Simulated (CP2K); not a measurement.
Tl2S under changes of volume

One of the cells (28.710 Å³/atom); the others are scaled copies at fixed shape and fractional positions:

```
Tl S
1.0
     4.05000    0.00000    0.00000
    -2.02500    3.50740    0.00000
     0.00000    0.00000    6.06333
Tl S
2 1
Cartesian
  2.0250 1.1691 1.6626
  0.0000 2.3383 4.4008
  0.0000 0.0000 0.0000
```

The cell comes from a database or a generator and needn't be the stable form of this composition.

```yaml
Program: CP2K 2026.2
Functional: PBE
Potentials_or_basis: POTENTIAL_UZH Tl GTH-PBE-q13, S GTH-PBE-q6; TZVP-MOLOPT-PBE-GTH basis
Density_cutoff: 6123 eV
k_mesh: 8 × 8 × 5
Occupations: fermi-dirac, width 0.05 eV
Spin: no spin polarisation
```

```tsv
volume (Å³/atom)	energy over the lowest point (meV/atom)	pressure (GPa)	largest force (eV/Å)
26.987	84.72	6.8	0.535
27.561	?	?	?
28.136	43.71	4.7	0.307
28.710	28.53	3.8	0.200
29.284	16.32	3.0	0.100
29.858	6.86	2.2	0.009
30.432	0.00	1.6	0.073
```

**Question.** What does the run at 27.561 Å³/atom give?

**Answer.** Energy over the lowest point 62.26 meV/atom; pressure 5.7 GPa; largest force 0.417 eV/Å.

Worked out: A Birch-Murnaghan fit of order 3 (a polynomial in V^(-2/3)) to the other rows has no minimum within the range. It gives 62.38 meV/atom at 27.561 Å³/atom, against the run's 62.26, and -dE/dV = 5.7 GPa, against 5.7.

Energies are extrapolated to zero smearing.

Caveats: the basis of atomic orbitals isn't converged, which shifts pressures, moduli and gaps.

Run times: 7 timed runs behind this (PBE single point; inputs of 3 atoms) took 99 s to 2.6 min of wall time each (median 1.8 min), on one thread of Intel Xeon at 2.7 GHz. Launch command: `OMP_NUM_THREADS=1 cp2k.psmp -i tl2s_eos.inp -o tl2s_eos.out`. The hosts were shared, so the times are rough.
